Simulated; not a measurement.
LiMgVO₄: which input changes reach the field gradients?

Cell: a computed structure from the Materials Project (it need not be an observed phase), atoms as given.

```cif
data_structure
_symmetry_space_group_name_H-M 'P 1'
_symmetry_Int_Tables_number 1
_cell_length_a 5.2103
_cell_length_b 5.2103
_cell_length_c 6.3233
_cell_angle_alpha 90.000
_cell_angle_beta 90.000
_cell_angle_gamma 113.495
_cell_volume 157.43
loop_
_atom_site_label
_atom_site_type_symbol
_atom_site_fract_x
_atom_site_fract_y
_atom_site_fract_z
_atom_site_occupancy
Li1 Li 0.83730 0.16270 0.75000 1
Li2 Li 0.16270 0.83730 0.25000 1
Mg3 Mg 0.50000 0.50000 0.50000 1
Mg4 Mg 0.50000 0.50000 0.00000 1
V5 V 0.14581 0.85419 0.75000 1
V6 V 0.85419 0.14581 0.25000 1
O7 O 0.26006 0.73994 0.97055 1
O8 O 0.73439 0.77409 0.25000 1
O9 O 0.26561 0.22591 0.75000 1
O10 O 0.73994 0.26006 0.47055 1
O11 O 0.73994 0.26006 0.02945 1
O12 O 0.77409 0.73439 0.75000 1
O13 O 0.22591 0.26561 0.25000 1
O14 O 0.26006 0.73994 0.52945 1
```

Sites (sets of like atoms) are named by element and the number of their first atom in this list.

Reference run. Computed with an electronic-structure code: DFT, PBE, plane waves and PAW, scalar-relativistic, 420 eV cutoff, Γ-centred 5×5×4 k-points, Fermi–Dirac smearing 0.02 eV.

It gives V_zz (10²¹ V/m²) O8 2.60 (η 0.33), V 1.27 (η 0.22), Mg -0.47 (η 0.53), among others. Each of these runs changes the input as listed (caps on SCF iterations aside):

A. kpoints.mp_grid.grid: [5, 5, 4] → [2, 2, 1]
B. total_charge: not typed → 1

Q: Which of these changes matter for the gradients?

A: 

```
run  O8 V_zz (η)   V V_zz (η)   Mg V_zz (η)  largest change of a gradient tensor, all atoms                                                                                                               note
  A  2.98 (0.63)  1.42 (0.12)   0.56 (0.77)                                            0.70                      converged; mesh coarser than the reference's; on Mg the largest value lies along another axis
  B  1.76 (0.46)  2.57 (0.21)  -0.49 (0.66)                                            4.67  converged; cell charge +1 on a uniform background; no gap left; odd number of electrons without spin polarisation
```

Run B moves them most, on O7 (V_zz from 1.77 to 3.71).

On the reference run: The largest force is 0.8 eV/Å, so the atoms aren't at the calculated equilibrium and relaxing them would move these values. With these PAW files V_zz is typically within 2 to 3 % of all-electron values, but misses above 10 % occur on Li.

Time and hardware: 3 timed runs behind this (inputs of 14 atoms) took 5 to 28 s of wall time each, on one thread of Arm Neoverse V1. Launch command: `dft run input.yaml --threads 1 --pin off --max-ram 2560MiB --backend cpu --events-out ev --progress --plain --runs-dir out`. The hosts were shared, and the program was a development build.
